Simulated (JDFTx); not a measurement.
YAs:

```
Y As
1.0
     0.00000    2.90500    2.90500
     2.90500    0.00000    2.90500
     2.90500    2.90500    0.00000
Y As
1 1
Cartesian
  2.9050 2.9050 2.9050
  0.0000 0.0000 0.0000
```

| Property | Result |
| --- | --- |
| Program | JDFTx 1.7.0 (patched build) |
| Task | single point |
| Functional | PBE |
| Potentials or basis | PseudoDojo-SR-PBE-0.5-standard |
| Cutoff | 1143 eV |
| Density cutoff | 9143 eV |
| k mesh | 8 × 8 × 8 |
| Occupations | fermi-dirac, width 0.05 eV |
| Spin | no spin polarisation |

On this cell: pressure 0.6 GPa; largest force zero by symmetry; band gap on the k mesh none (metal or under the smearing width).

The same run follows on a disturbed copy (atoms moved at random, drawn with an rms of 0.05 Å):

```
Y As
1.0
     0.00000    2.90500    2.90500
     2.90500    0.00000    2.90500
     2.90500    2.90500    0.00000
Y As
1 1
Direct
  0.50473 0.50111 0.50396
  0.00896 0.00223 0.99823
```

Task: What changes?

Result: The energy (extrapolated to zero smearing) moves by +0.6 meV/atom; pressure 0.6 GPa; largest force 0.106 eV/Å; band gap on the k mesh none (metal or under the smearing width).

Forces on the atoms (eV/Å):
```
Y   -0.068 -0.022  0.078
As   0.068  0.022 -0.079
```

Caveats: the empty levels aren't tightly converged.

Of two timed runs behind this (PBE single point; inputs of 2 atoms), the shorter took 2.2 min of wall time and the longer 19 min, on one thread of Arm Neoverse V1. Launch command: `jdftx -c 1 -i YAs.in -o YAs.out`. The hosts were shared with other jobs, which can slow a run.
